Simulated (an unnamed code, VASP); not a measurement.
**Ga48O71 (V_O) in two plane-wave programs**

Wanted: the spread between two codes on one cell, functional and k mesh. The cell is taken from a series of runs on this material, whose earlier steps may have relaxed, scaled, displaced or heated it; both programs get it as it stands.

Method: plane waves, with VASP 6.6.1 beside it; PBEsol, in the unnamed code.

## 1. The structure

The cell holds 119 atoms: 48 Ga and 71 O. Cell: a = 12.278 Å, b = 9.142 Å, c = 11.621 Å, α = 90.0°, β = 103.7°, γ = 90.0°. It derives from Ga2O3 (Ga2O3 (C2/m)). Nearest the centre at fractional (0.665, 0.500, 0.555): Ga24 at 1.50 Å, Ga44 at 1.97 Å, Ga28 at 1.98 Å, O92 at 2.55 Å, O113 at 2.78 Å, O90 at 2.79 Å, O110 at 2.85 Å, O87 at 2.86 Å.

## 2. VASP: single point, PBEsol

With cell and atoms fixed, the geometry can't cause a difference; cores, projectors, grids and the points listed under the comparison can.

Lines of VASP's logs that name or quote its potential files are left out.

Contents of INCAR:

```
SYSTEM = Ga48O71
PREC = Accurate
ENCUT = 520
EDIFF = 1E-06
NELM = 120
ISMEAR = 0
SIGMA = 0.01
LREAL = Auto
ALGO = Normal
GGA = PS
NBANDS = 624
LORBIT = 11
LWAVE = .FALSE.
LCHARG = .FALSE.
ISIF = 2
ISYM = 0
LASPH = .TRUE.
GGA_COMPAT = .FALSE.
EFERMI = MIDGAP
NCORE = 4
```

Contents of POSCAR:

```
Ga48O71
1.0
   12.2779581966      0.0000000000      0.0078688676
    0.0000000000      9.1418946025      0.0000000000
   -2.7604537593      0.0000000000     11.2879152185
Ga O
48 71
Direct
    0.3411200000      0.9995300000      0.3422300000
    0.8412100000      0.1661100000      0.3427800000
[... 5 atom lines left out ...]
    0.5882200000      0.1687200000      0.3962900000
[... 1 atom line left out ...]
    0.8405700000      0.1656000000      0.8428200000
[... 1 atom line left out ...]
    0.6579700000      0.9995200000      0.6564700000
    0.4087300000      0.1659500000      0.6015000000
[... 3 atom lines left out ...]
    0.3433500000      0.3340200000      0.3427000000
    0.8397500000      0.4995000000      0.3418200000
[... 1 atom line left out ...]
    0.6581800000      0.3344100000      0.1610800000
[... 3 atom lines left out ...]
    0.6042900000      0.4994600000      0.4265800000
[... 1 atom line left out ...]
    0.8411000000      0.4995200000      0.8402800000
[... 1 atom line left out ...]
    0.6569800000      0.3298100000      0.6570500000
    0.4074500000      0.4995500000      0.6013800000
    0.9112600000      0.3326500000      0.6016000000
[... 1 atom line left out ...]
    0.5908700000      0.4994900000      0.8981000000
    0.3433400000      0.6650100000      0.3427300000
    0.8412300000      0.8329000000      0.3427800000
[... 1 atom line left out ...]
    0.6581800000      0.6646500000      0.1610800000
[... 3 atom lines left out ...]
    0.5882000000      0.8303100000      0.3962900000
[... 1 atom line left out ...]
    0.8405900000      0.8334200000      0.8427900000
[... 1 atom line left out ...]
    0.6569900000      0.6692000000      0.6570300000
    0.4087300000      0.8331600000      0.6015100000
    0.9112600000      0.6663400000      0.6016100000
[... 9 atom lines left out ...]
    0.6732500000      0.1656600000      0.2819700000
[... 11 atom lines left out ...]
    0.6728200000      0.1669000000      0.7810300000
[... 1 atom line left out ...]
    0.6643800000      0.1656700000      0.5539900000
[... 3 atom lines left out ...]
    0.5052400000      0.3376700000      0.3740800000
[... 5 atom lines left out ...]
    0.6731800000      0.4995000000      0.2856900000
[... 2 atom lines left out ...]
    0.3318400000      0.4995200000      0.4452100000
    0.8346700000      0.3329100000      0.4457800000
    0.0031900000      0.4995300000      0.8706800000
    0.5043000000      0.3329400000      0.8707900000
    0.4956000000      0.3336900000      0.6267100000
    0.9972600000      0.4995000000      0.6286200000
[... 1 atom line left out ...]
    0.8240900000      0.3359600000      0.7143300000
[... 1 atom line left out ...]
    0.6707900000      0.4995100000      0.7756100000
[... 2 atom lines left out ...]
    0.8334700000      0.3337000000      0.9431100000
[... 1 atom line left out ...]
    0.5052600000      0.6613300000      0.3742200000
[... 5 atom lines left out ...]
    0.6732500000      0.8333900000      0.2819700000
[... 3 atom lines left out ...]
    0.8347700000      0.6661000000      0.4457400000
[... 1 atom line left out ...]
    0.5043100000      0.6660600000      0.8708100000
    0.4955900000      0.6654200000      0.6266500000
[... 2 atom lines left out ...]
    0.8241500000      0.6630600000      0.7144000000
[... 1 atom line left out ...]
    0.6728200000      0.8321200000      0.7810100000
[... 1 atom line left out ...]
    0.6643200000      0.8333700000      0.5539900000
[... 1 atom line left out ...]
    0.8335000000      0.6653400000      0.9431000000
```

Contents of KPOINTS:

```
Points of the shifted mesh
1
Reciprocal
 0.2500000000  0.2500000000  0.2500000000 1
```

Potentials, in the order of the species: Ga_d and O (PBE family, release 64).

Command:

```sh
> mpirun -np 16 vasp_std
```

Numbers of over 12 decimals in the logs are rounded to 6 here.

What it wrote:

```text
[banner, memory and clock lines left out]
running   16 mpi-ranks, on    1 nodes
[...]
|                                                                             |
|               ----> ADVICE to this user running VASP <----                  |
|                                                                             |
|     You enforced a specific xc type in the INCAR file but a different       |
|     [... a line on the potential file left out ...]
|     I HOPE YOU KNOW WHAT YOU ARE DOING!                                     |
|                                                                             |

 LDA part: xc-table for (Slater+PW92), standard interpolation
 POSCAR, INCAR and KPOINTS ok, starting setup
[...]
entering main loop
       N       E                     dE             d eps       ncg     rms          rms(c)
DAV:   1     0.237270902382E+05    0.23727E+05   -0.34462E+05  1248   0.310E+03
DAV:   2     0.528909998755E+04   -0.18438E+05   -0.17437E+05  1248   0.911E+02
DAV:   3    -0.697893729863E+02   -0.53589E+04   -0.50516E+04  1544   0.346E+02
DAV:   4    -0.792927765581E+03   -0.72314E+03   -0.70605E+03  1504   0.132E+02
[...]
DAV:  18    -0.757167381173E+03    0.43295E-06   -0.86269E-05  1720   0.371E-02    0.142E-02
DAV:  19    -0.757167380012E+03    0.11614E-05   -0.15885E-05  1600   0.195E-02    0.795E-03
DAV:  20    -0.757167379319E+03    0.69273E-06   -0.49415E-06  1256   0.162E-02
   1 F= -.75716738E+03 E0= -.75716738E+03  d E =0.000000E+00
```

From OUTCAR (step 2):

```text
  FREE ENERGIE OF THE ION-ELECTRON SYSTEM (eV)
  ---------------------------------------------------
  free  energy   TOTEN  =      -757.1673793193 eV

  energy  without entropy=     -757.1673793193  energy(sigma->0) =     -757.16737932
```

The run ends at a pressure of -0.11 GPa, with forces up to 0.043 eV/Å.

## 3. The unnamed code: single point, PBEsol

The unnamed code runs on its PAW soft_1 files.

The same cell, functional and mesh now go to the unnamed code.

Contents of input.yaml:

```yaml
crystal:
  checkpoint: "../q0.relax.run"
  host: checkpoint
basis:
  ecutwfc: 420
  xc_grid: 2
hamiltonian:
  xc: pbesol
  pseudopotentials: { kind: paw, paw: { folder: soft_1 }, xc_functional: pbe }
kpoints:
  mp_grid: { grid: [1, 1, 1], shift: [0.25, 0.25, 0.25] }
scf:
  occupations: { method: fixed }
  max_iter: 80
output:
  forces: true
  charged_corrections:
    epsilon: [4.1, 4.2, 4.21]
    static_epsilon: [[11.09, 0.0, -0.77], [0.0, 10.92, 0.0], [-0.77, 0.0, 13.61]]
    defect_position: [0.665274, 0.5, 0.554763]
  eigenvalues: true
checkpoint:
  read: "../q0.relax.run"
  write: "../q0.kq.run"
  compress: false
  write_wavefunctions: false
  write_every: 100000
```

Command:

```sh
> dft run input.yaml --threads 32 --pin off --max-ram 84787MiB --backend cuda --events-out ev --progress --plain --runs-dir out --max-vram 78GiB
```

What it wrote:

```text
crystal.checkpoint: the structure is that of <dir>, a `relax` run, at its step 8: its result, under pbesol at a charge of 0 e; 119 atoms read, 0 with a starting moment; crystal.structure_sha256 for this input is
Engine: dft, aarch64-unknown-linux-gnu
Pseudopotentials: kind: paw
Pseudopotential: Ga, paw, valence charge 13, recommended cutoff 420 eV (normal), soft_1/Ga.paw
Pseudopotential: O, paw, valence charge 6, recommended cutoff 420 eV (normal), soft_1/O.paw
Functional definition: PBEsol
  exchange = pbesol_x
  correlation = pbesol_c
device memory: the entry about to start is reckoned to put 6.7 GiB on a device that reports 174.2 GiB free (of which the cap on the GPU budget leaves the run 78.0 GiB)
GPU FFT provider: cuFFT
GPU libraries: cuBLAS 13.8.1, cuFFT 12.4.0, cuSOLVER 12.3.2
GPU matrix products: emulated (plane waves: as basis.precision tells), large ones in fixed point in workspaces of 1.00 GiB
Crystal: 119 atoms, lattice volume = 1267.197 Å³
Basis set: ecut = 420 eV, 24771 PW (Γ), exchange–correlation on 180×128×160 points (8 copies of the dense FFT grid, shifted against one another)
Bands: 644, of which v1, the nominal top of the filled ones, is band 525 counted from 1 (524 counted from 0)
Symmetry: 1 space group operations
Space group: P1 (ITA 1), of the structure as read, at distance tolerance 1.1e-4 Å
k-points: 1
Non-local potential: Ga, projectors of the file, l = 0: 2, l = 1: 2, l = 2: 3, l = 3: 1
Non-local potential: O, projectors of the file, l = 0: 2, l = 1: 2, l = 2: 1
PAW form: soft (Blöchl's): semilocal exchange-correlation on the pseudo side does not see the compensation charge
PAW frozen core: Ga, regenerated for the run's functional, and the local potential with it (the file was generated under x = pbe(κ = 0.804, μ = 0.219515), c = pbe(β = 0.066725))
PAW frozen core: O, regenerated for the run's functional, and the local potential with it (the file was generated under x = pbe(κ = 0.804, μ = 0.219515), c = pbe(β = 0.066725))
PAW one-centre angular grid: Ga, 590 points (default); XC on 64 Gauss nodes
PAW one-centre angular grid: O, 110 points (default); XC on 64 Gauss nodes
Initial density: read from a saved state, or passed on in memory by an earlier SCF of this step, an earlier step, the calling program or the single point that the run made first
Initial wavefunctions: those read from a saved state, or passed on in memory by an earlier step or the calling program
GPU buffer pool allocated for 460800 grid points (all kernels)
GPU transforms: local potential and band sums: pruned to the plane-wave sphere, on 81×64×80
Functional: x = pbesol(κ = 0.804, μ = 0.123457), c = pbesol(β = 0.046)
SCF iter   1: F=—  HF=-219539.664864 eV  |Δ(HF+E_count)|=         —  Δρ=8.43e-7  dr2=8.78e-9  Hψ=1578
preconditioner: auto → Resta (q_TF=auto, 2.644 Å⁻¹)  ε∞=4.7  [insulator: Δε(μ)=2.093 eV  Ē_g=17.524 eV  n_scr=386 (ndim 8)  ℏωp=33.8 eV  f_vac=0.011  ε∞_Penn≈4.7]
SCF iter   2: F=-219539.664864 eV  HF=-219539.664864 eV  |Δ(HF+E_count)|=   4.48e-9  Δρ=5.37e-7  dr2=3.91e-9  Hψ=1174
SCF 1 converged in 2 iterations: F = -219539.664864 eV  dr2 = 3.91e-9
  greatest PAW one-centre occupation: 0.998 electrons in one spin orbital (limit 2), on the Ga atom at site 41 (counted from 0), in its partial waves of l = 2
SCF converged after 2 iterations
Free energy (F): -219539.664864 eV
Harris-Foulkes:  -219539.664864 eV  (|F-HF|=1.54e-9)
Internal energy: -219539.664864 eV  (E = F + TS)
E sigma→0 (E₀):  -219539.664864 eV
Fermi energy:    8.965513 eV
--- Per-component energies (eV) ---
  E_band       = -1472.283977
  E_kinetic    = 17340.201737
  E_local      = -84168.848065  (includes V_loc(G=0)·N_el)
  E_nonlocal   = -393.562154
  E_hartree    = 49094.848910
  E_xc         = -7966.525997
  E_vxc        = -9058.656230  (∫ρ·V_xc dr)
  E_paw        = -105289.961854  (= ΣΔE_a)
  E_vpaw       = -23381.162825  (= ΣTr[D̂ρ^β])
  E_aug_tail   = 0.043562  (compensation charges beyond the density's cutoff)
  E_ewald      = -88199.789442
  E_core_change = 43.928439  (= ΣΔE_core)
  E_smearing   = -0.000000  (= −TS)
  E_closure    = 0.000000  (closes the sum)
  Σ components = -219539.664864   (vs F -219539.664864, Δ=0.00e0)
--- Forces (eV/Å), atoms counted from 1 ---
  atom   1  Ga     0.00218232     0.00021582     0.00228370
  atom   2  Ga    -0.00211803     0.00153092     0.00053694
  atom   3  Ga     0.00053652    -0.00011600    -0.00007667
  atom   4  Ga    -0.00005540    -0.00020259     0.00050261
  atom   5  Ga     0.00051469     0.00224870     0.00102292
  atom   6  Ga    -0.00110135     0.00008544     0.00034029
  [... 113 more lines of this table ...]
  max |Σ_I F_I| component: 1.25e-5 eV/Å
--- Band table (eV) ---
  k-point 0: bands = ["-10.8728", "-10.7284", "-10.6967", "-10.5184", "-10.5114", "-10.3891", "-10.3523", "-10.2596", "-10.1957", "-10.1820", "-10.0728", "-10.0390", "-10.0187", "-9.9789", "-9.9599",
```

It took 1.7 s on 1 × NVIDIA GB200 (shared by up to 2 runs) with 32 threads of Arm Neoverse V2, shared host; peak memory 1.7 GiB.

## 4. Comparison

Known differences besides the potentials themselves: fixed occupations in the unnamed code, narrow Gaussian smearing in VASP; the cutoff is 420 eV in the unnamed code and 520 eV in VASP (PREC = Accurate, projectors in real space); the unnamed code makes its cores anew for this functional, VASP keeps those of its PBE data sets. Total energies have different zeros and are not compared.

The two programs side by side:

| quantity | unnamed code | VASP | difference |
| --- | --- | --- | --- |
| gap on the k mesh (eV) | 2.093 | 2.096 | -0.004 |

The largest component of a force difference here is 31 meV/Å. A gap on the mesh is an upper bound, since the band edges may lie between its points.

## 5. Summary of results

```
difference in gap on the k mesh (single point, PBEsol) : -0.0035 eV
r.m.s. force difference (single point, PBEsol)         : 8.3 meV/Å
```

What this shows: The r.m.s. force difference is 8.3 meV/Å (single point, PBEsol), within the 12 meV/Å picked in this series as the mark of a large difference. Such differences can come from data sets, numerical settings and the points named under the comparisons, not from the functional's error against experiment.

[Lines on the potential files, build, host, timing and source positions are cut from VASP's logs without a mark.]

[Logs are printed without paths, hosts, clocks, repeated set-up lines and the standing remarks that a program may print on its own settings, such as how far it seeks lower states.]

[Hosts, paths, dates, database ids (printed as entryN), source tags and the programs' standing remarks are cut or masked in the printed files.]

[VASP runs that did not converge can be left out without a line of their own.]
